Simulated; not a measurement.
# GeSe (Pnma): further runs, part 2 of 2

Earlier steps stand in the parts before.

### Step 3. Single point, BPBE, 21.66 Å³/atom (volume scaled by 0.96)

Input file input.yaml:

```yaml
crystal:
  lattice:
    - [10.6441713128, 0.0, 0.0]
    - [0.0, 3.7683720496, 0.0]
    - [0.0, 0.0, 4.3208035542]
  atoms:
    - { symbol: Se, position: [0.148, 0.25, 0.503] }
    - { symbol: Se, position: [0.648, 0.25, 0.997] }
    - { symbol: Se, position: [0.352, 0.75, 0.003] }
    - { symbol: Se, position: [0.852, 0.75, 0.497] }
    - { symbol: Ge, position: [0.879, 0.25, 0.106] }
    - { symbol: Ge, position: [0.379, 0.25, 0.394] }
    - { symbol: Ge, position: [0.621, 0.75, 0.606] }
    - { symbol: Ge, position: [0.121, 0.75, 0.894] }
hamiltonian:
  xc: { exchange: b88, correlation: pbe }
  pseudopotentials: { kind: paw }
kpoints:
  mp_grid: { grid: [3, 7, 6] }
scf:
  occupations: { method: fermi_dirac, width: 0.05 }
output:
  forces: true
  stress: true
  eigenvalues: true
```

Potentials or basis: built-in PAW.

Started as:

```
dft run input.yaml --threads 2 --pin off --max-ram 5120MiB --backend cpu --events-out ev --progress --plain --runs-dir out
```

Run time: 3.4 s. Hardware: 2 threads of AMD EPYC 9B45 (Zen 5), shared host; peak memory 0.69 GiB.

It converged, with:

```
Free energy            : -39143.0665 eV
Pressure               : 6.0 GPa
Largest force          : 0.479 eV/Å
Band gap on the k mesh : 0.55 eV, indirect (least direct gap 0.66 eV)
```

Caveat: odd divisions of the mesh miss points on the zone boundary, where band edges often lie, so the gap on the mesh can be too wide; the PAW data sets come from PBE, with cores solved anew for the run's functional, which leaves a small shift of forces and pressure.

### Step 4. Single point, BPBE, 22.12 Å³/atom (volume scaled by 0.98)

Changes to input.yaml since step 3:

```diff
@@ -2,5 +2,5 @@
   lattice:
-    - [10.6441713128, 0.0, 0.0]
-    - [0.0, 3.7683720496, 0.0]
-    - [0.0, 0.0, 4.3208035542]
+    - [10.7175817106, 0.0, 0.0]
+    - [0.0, 3.7943616436, 0.0]
+    - [0.0, 0.0, 4.3506031411]
   atoms:
```

Started as:

```
dft run input.yaml --threads 2 --pin off --max-ram 5120MiB --backend cpu --events-out ev --progress --plain --runs-dir out
```

It took 3.2 s on 2 threads of AMD EPYC 9B45 (Zen 5), shared host; peak memory 0.7 GiB.

It converged, with:

| Property | Result |
| --- | --- |
| Free energy | -39143.1841 eV |
| Pressure | 4.5 GPa |
| Largest force | 0.347 eV/Å |
| Band gap on the k mesh | 0.60 eV, indirect (least direct gap 0.70 eV) |

Caveat: odd divisions of the mesh miss points on the zone boundary, where band edges often lie, so the gap on the mesh can be too wide; the PAW data sets come from PBE, with cores solved anew for the run's functional, which leaves a small shift of forces and pressure.

### Step 5. Single point, BPBE, 22.57 Å³/atom

Changes to input.yaml since step 4:

```diff
@@ -2,5 +2,5 @@
   lattice:
-    - [10.7175817106, 0.0, 0.0]
-    - [0.0, 3.7943616436, 0.0]
-    - [0.0, 0.0, 4.3506031411]
+    - [10.79, 0.0, 0.0]
+    - [0.0, 3.82, 0.0]
+    - [0.0, 0.0, 4.38]
   atoms:
@@ -25 +25,5 @@
   eigenvalues: true
+  write_density: true
+  write_potential: true
+  elf: true
+  volumetric_format: npy
```

Started as:

```
dft run input.yaml --threads 2 --pin off --max-ram 5120MiB --backend cpu --events-out ev --progress --plain --runs-dir out
```

Wall time 4.8 s (2 threads of AMD EPYC 9B45 (Zen 5), shared host); peak memory 0.72 GiB.

Results (log left out):

- Free energy: -39143.2684 eV
- Pressure: 3.1 GPa
- Largest force: 0.249 eV/Å
- Band gap on the k mesh: 0.64 eV, indirect (least direct gap 0.74 eV)

Caveat: odd divisions of the mesh miss points on the zone boundary, where band edges often lie, so the gap on the mesh can be too wide; the PAW data sets come from PBE, with cores solved anew for the run's functional, which leaves a small shift of forces and pressure.

### Step 6. Single point, BPBE, 23.02 Å³/atom (volume scaled by 1.02)

Changes to input.yaml since step 5:

```diff
@@ -2,5 +2,5 @@
   lattice:
-    - [10.79, 0.0, 0.0]
-    - [0.0, 3.82, 0.0]
-    - [0.0, 0.0, 4.38]
+    - [10.8614590362, 0.0, 0.0]
+    - [0.0, 3.8452987505, 0.0]
+    - [0.0, 0.0, 4.4090074679]
   atoms:
```

Potentials or basis: built-in PAW.

Started as:

```
dft run input.yaml --threads 2 --pin off --max-ram 5120MiB --backend cpu --events-out ev --progress --plain --runs-dir out
```

Wall time 5.7 s (2 threads of AMD EPYC 9B45 (Zen 5), shared host); peak memory 0.71 GiB.

Results (log left out):

```yaml
Free_energy: -39143.3227 eV
Pressure: 1.8 GPa
Largest_force: 0.176 eV/Å
Band_gap_on_the_k_mesh: 0.69 eV, indirect (least direct gap 0.78 eV)
```

Caveat: odd divisions of the mesh miss points on the zone boundary, where band edges often lie, so the gap on the mesh can be too wide; the PAW data sets come from PBE, with cores solved anew for the run's functional, which leaves a small shift of forces and pressure.

### Step 7. Single point, BPBE, 23.47 Å³/atom (volume scaled by 1.04)

Changes to input.yaml since step 6:

```diff
@@ -2,5 +2,5 @@
   lattice:
-    - [10.8614590362, 0.0, 0.0]
-    - [0.0, 3.8452987505, 0.0]
-    - [0.0, 0.0, 4.4090074679]
+    - [10.9319899672, 0.0, 0.0]
+    - [0.0, 3.8702689226, 0.0]
+    - [0.0, 0.0, 4.4376381887]
   atoms:
@@ -25,5 +25 @@
   eigenvalues: true
-  write_density: true
-  write_potential: true
-  elf: true
-  volumetric_format: npy
```

Started as:

```
dft run input.yaml --threads 2 --pin off --max-ram 5120MiB --backend cpu --events-out ev --progress --plain --runs-dir out
```

It took 3.7 s on 2 threads of AMD EPYC 9B45 (Zen 5), shared host; peak memory 0.72 GiB.

It converged, with:

| Quantity | Value |
| --- | --- |
| Free energy | -39143.3499 eV |
| Pressure | 0.6 GPa |
| Largest force | 0.147 eV/Å |
| Band gap on the k mesh | 0.73 eV, indirect (least direct gap 0.81 eV) |

Caveat: odd divisions of the mesh miss points on the zone boundary, where band edges often lie, so the gap on the mesh can be too wide; the PAW data sets come from PBE, with cores solved anew for the run's functional, which leaves a small shift of forces and pressure.

### Step 8. Single point, BPBE, 23.92 Å³/atom (volume scaled by 1.06)

Changes to input.yaml since step 7:

```diff
@@ -2,5 +2,5 @@
   lattice:
-    - [10.9319899672, 0.0, 0.0]
-    - [0.0, 3.8702689226, 0.0]
-    - [0.0, 0.0, 4.4376381887]
+    - [11.0016223539, 0.0, 0.0]
+    - [0.0, 3.8949209817, 0.0]
+    - [0.0, 0.0, 4.4659041622]
   atoms:
```

Started as:

```
dft run input.yaml --threads 2 --pin off --max-ram 5120MiB --backend cpu --events-out ev --progress --plain --runs-dir out
```

Run time: 3.9 s. Hardware: 2 threads of AMD EPYC 9B45 (Zen 5), shared host; peak memory 0.74 GiB.

It converged, with:

```
Free energy            : -39143.3524 eV
Pressure               : -0.4 GPa
Largest force          : 0.230 eV/Å
Band gap on the k mesh : 0.76 eV, indirect (least direct gap 0.85 eV)
```

Caveat: odd divisions of the mesh miss points on the zone boundary, where band edges often lie, so the gap on the mesh can be too wide; the PAW data sets come from PBE, with cores solved anew for the run's functional, which leaves a small shift of forces and pressure.

### Step 9. Equation of state, BPBE

Potentials or basis: built-in PAW.

No new run: the results of the series are fitted here.

What came out:

* Equilibrium volume: 23.74 Å³/atom
* Bulk modulus at fixed shape and positions: 54 GPa
* Pressure derivative of the bulk modulus: 4.2

Energy against volume, from the lowest point:
```tsv
volume (Å³/atom)	energy (meV/atom)
21.213	55.04
21.664	35.74
22.115	21.04
22.567	10.50
23.018	3.71
23.469	0.32
23.921	0.00
```

Caveat: the potentials were made for another functional, which shifts forces and pressure; the cell was scaled at fixed shape and fractional positions, which overstates the stiffness of a crystal with free parameters, most of all of layers and chains.

### Step 10. Band structure, PBE

Input file input.yaml:

```yaml
crystal:
  lattice:
    - [10.79, 0.0, 0.0]
    - [0.0, 3.82, 0.0]
    - [0.0, 0.0, 4.38]
  atoms:
    - { symbol: Se, position: [0.148, 0.25, 0.503] }
    - { symbol: Se, position: [0.648, 0.25, 0.997] }
    - { symbol: Se, position: [0.352, 0.75, 0.003] }
    - { symbol: Se, position: [0.852, 0.75, 0.497] }
    - { symbol: Ge, position: [0.879, 0.25, 0.106] }
    - { symbol: Ge, position: [0.379, 0.25, 0.394] }
    - { symbol: Ge, position: [0.621, 0.75, 0.606] }
    - { symbol: Ge, position: [0.121, 0.75, 0.894] }
hamiltonian:
  xc: pbe
  pseudopotentials: { kind: nc, accuracy: standard }
kpoints:
  mp_grid: { grid: [3, 7, 6] }
  band_path:
    path:
      - [[0.0, 0.0, 0.0], [0.0, 0.5, 0.0], [0.0, 0.5, 0.5], [0.0, 0.0, 0.5], [0.0, 0.0, 0.0], [0.5, 0.0, 0.0], [0.5, 0.5, 0.0], [0.5, 0.5, 0.5], [0.5, 0.0, 0.5], [0.5, 0.0, 0.0]]
      - [[0.0, 0.0, 0.5], [0.5, 0.0, 0.5]]
      - [[0.5, 0.5, 0.0], [0.0, 0.5, 0.0]]
      - [[0.0, 0.5, 0.5], [0.5, 0.5, 0.5]]
    npoints: 10
scf:
  occupations: { method: fermi_dirac, width: 0.05 }
  n_extra_bands: 20
output:
  forces: true
  stress: true
  eigenvalues: true
  fatbands: false
  write_density: true
  write_potential: true
  elf: true
  volumetric_format: npy
```

Potentials or basis: PseudoDojo standard (PBE files).

Started as:

```
dft run input.yaml --threads 2 --pin off --max-ram 5120MiB --backend cpu --events-out ev --progress --plain --runs-dir out
```

Run time: 54 s. Hardware: 2 threads of AMD EPYC 9B45 (Zen 5), shared host; peak memory 4.2 GiB.

Results (log left out):

```
Free energy             : -22919.9136 eV
Pressure                : 3.3 GPa
Largest force           : 0.266 eV/Å
Band gap on the k mesh  : 0.63 eV, indirect (least direct gap 0.73 eV)
Band gap along the path : 0.65 eV, indirect (least direct gap 0.73 eV)
```

Forces on the atoms (eV/Å):
```
Se  -0.263  0.000 -0.036
Se  -0.263  0.000  0.036
Se   0.263  0.000 -0.036
Se   0.263  0.000  0.036
Ge   0.216  0.000 -0.034
Ge   0.216  0.000  0.034
Ge  -0.216  0.000 -0.034
Ge  -0.216  0.000  0.034
```

Stress tensor (GPa, compression positive):
```
3.91 0.00 0.00
0.00 3.27 0.00
0.00 0.00 2.59
```

Levels at the corners of the path, in eV from the valence-band top:
| point | band 57 | band 58 | band 59 | band 60 | band 61 | band 62 | band 63 | band 64 |
| --- | --- | --- | --- | --- | --- | --- | --- | --- |
| Γ | -1.32 | -1.09 | -0.81 | -0.08 | 0.65 | 2.67 | 2.76 | 2.78 |
| X | -1.47 | -1.47 | -1.21 | -1.21 | 1.15 | 1.15 | 1.23 | 1.23 |
| S | -2.26 | -2.26 | -1.55 | -1.55 | 2.97 | 2.97 | 3.28 | 3.28 |
| Y | -1.00 | -1.00 | -0.38 | -0.38 | 1.36 | 1.36 | 2.10 | 2.10 |
| Γ | -1.32 | -1.09 | -0.81 | -0.08 | 0.65 | 2.67 | 2.76 | 2.78 |
| Z | -1.63 | -1.63 | -0.39 | -0.39 | 2.37 | 2.37 | 2.53 | 2.53 |
| U | -1.60 | -1.60 | -1.60 | -1.60 | 1.49 | 1.49 | 1.49 | 1.49 |
| R | -1.49 | -1.49 | -1.49 | -1.49 | 2.57 | 2.57 | 2.57 | 2.57 |
| T | -0.63 | -0.63 | -0.48 | -0.48 | 1.40 | 1.40 | 2.07 | 2.07 |
| Z | -1.63 | -1.63 | -0.39 | -0.39 | 2.37 | 2.37 | 2.53 | 2.53 |
| Y | -1.00 | -1.00 | -0.38 | -0.38 | 1.36 | 1.36 | 2.10 | 2.10 |
| T | -0.63 | -0.63 | -0.48 | -0.48 | 1.40 | 1.40 | 2.07 | 2.07 |
| U | -1.60 | -1.60 | -1.60 | -1.60 | 1.49 | 1.49 | 1.49 | 1.49 |
| X | -1.47 | -1.47 | -1.21 | -1.21 | 1.15 | 1.15 | 1.23 | 1.23 |
| S | -2.26 | -2.26 | -1.55 | -1.55 | 2.97 | 2.97 | 3.28 | 3.28 |
| R | -1.49 | -1.49 | -1.49 | -1.49 | 2.57 | 2.57 | 2.57 | 2.57 |
